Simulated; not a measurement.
**An input for Ni**

The cell (1 atom) is Ni as a measured crystal structure (space group Fm-3m). Source: COD entry 9012991; it may be a high-temperature, high-pressure or metastable form.

Theory: DFT, PBE, PAW, plane waves, scalar-relativistic.

```yaml
crystal:
  lattice:
    - [0.0, 1.76835, 1.76835]
    - [1.76835, 0.0, 1.76835]
    - [1.76835, 1.76835, 0.0]
  atoms:
    - { symbol: Ni, position: [0.0, 0.0, 0.0], spin: 2.0 }
magnetization:
  spin_polarized: true
hamiltonian:
  xc: pbe
  pseudopotentials: { kind: paw }
basis:
  ecutwfc: 420
kpoints:
  mp_grid: { grid: [15, 15, 15] }
scf:
  occupations: { method: fermi_dirac, width: 0.1 }
  lower_state_search: "off"
  n_extra_bands: 0
  max_iter: 60
output:
  forces: true
  stress: true
```

A small moment in a metal is sensitive to the mesh and the smearing. With one magnetic atom in the cell its copies can only be parallel; orders in a larger cell may lie lower. Only one magnetic start was run, with no search, so the state need not be the lowest.

The run was started with:
```sh
dft run input.yaml --threads 2 --pin off --max-ram 5120MiB --backend cpu --events-out ev --progress --plain --runs-dir out
```

Machine: 2 threads of Arm Neoverse V1, on a shared host.

Problem. Does the program run this input?

Solution. No, it refuses it: inconsistent input (scf.n_extra_bands): n_bands = 9 cannot host the net starting moment |Σ_I m_I| = 2.0000 μB: with N_el = 18 the majority spin channel must hold (N_el + |M|)/2 = 10.0000 electrons at no more than one per band — at least 10 bands (9 bands cap the reachable moment at 2·n_bands − N_el = 0.0000 μB) [...]

Problem. What has to change?

Solution. The setting at fault is “0 bands beyond the filled ones”: with Fermi–Dirac smearing of 0.1 eV and the automatic number of bands the same cell converges in 9 iterations, spin-polarised, site moments Ni1 0.68 μB, total 0.64 μB per cell, no gap on the k-mesh. Changes that cure it: 12 bands beyond the filled ones (9 iterations).
